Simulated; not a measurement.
This input for CeP2 was spoiled on purpose:

```yaml
crystal:
  lattice:
    - [4.0343821642, 0.0, -0.0346659433]
    - [0.0, 6.3677431998, 0.0]
    - [-2.8364097886, 0.0, 9.612243298]
  atomss:
    - { symbol: Ce, position: [0.0791987358, 0.683173545, 0.8633211936] }
    - { symbol: Ce, position: [0.9208012642, 0.316826455, 0.1366788064] }
    - { symbol: Ce, position: [0.9208012642, 0.183173545, 0.6366788064] }
    - { symbol: Ce, position: [0.0791987358, 0.816826455, 0.3633211936] }
    - { symbol: P, position: [0.5353771728, 0.1456110221, 0.3254681667] }
    - { symbol: P, position: [0.4646228272, 0.8543889779, 0.6745318333] }
    - { symbol: P, position: [0.6974644765, 0.6325943092, 0.5518820243] }
    - { symbol: P, position: [0.3025355235, 0.1325943092, 0.9481179757] }
    - { symbol: P, position: [0.5353771728, 0.3543889779, 0.8254681667] }
    - { symbol: P, position: [0.6974644765, 0.8674056908, 0.0518820243] }
    - { symbol: P, position: [0.3025355235, 0.3674056908, 0.4481179757] }
    - { symbol: P, position: [0.4646228272, 0.6456110221, 0.1745318333] }
basis:
  ecutwfc: 420
  ecutrho_ratio: 4
kpoints:
  mp_grid: { grid: [6, 4, 4] }
hamiltonian:
  xc: pbe
scf:
  occupations: { method: gaussian, width: 0.05 }
  max_iter: 60
output:
  forces: true
  stress: true
```

Launched as:
```sh
dft run input.yaml --threads 4 --pin off --max-ram 8192MiB --backend cpu --events-out ev --progress --plain --runs-dir out
```

What is wrong with it?

A misspelt key. Against the sound input: crystal.atoms: "atoms" → "atomss" (the cap on iterations is only a precaution).

What the program printed:

```
Error: YAML parse error: error: line 6 column 3: unknown field `atomss`, expected one of checkpoint, saddle_side, structure_sha256, lattice, periodic, space_group, setting, atoms, reduce_to_primitive, conventional_axes, supercell, defects, symmetry, host
```

The input was refused before any iteration. Cost: 0.02 s on 4 threads of Intel(R) Xeon(R) CPU @ 2.80GHz (Skylake/Cascade Lake), on a shared host, peak memory 0.026 GiB. The run before the change (PBE, 420 eV, 6×4×4 mesh) gave:

```tsv
run	P (GPa)	gap on the mesh (eV)	cell moment (μB)	largest force component (eV/Å)
sound	0.0	metal	–	0.002
```

The chain of runs began from a structure of the Materials Project database, expanded in volume; all values here are this work's own. Such entries can be computed or ordered models and not known phases.

Of that run: Spin polarisation wasn't allowed in this run, so with an open shell this may not be the ground state.
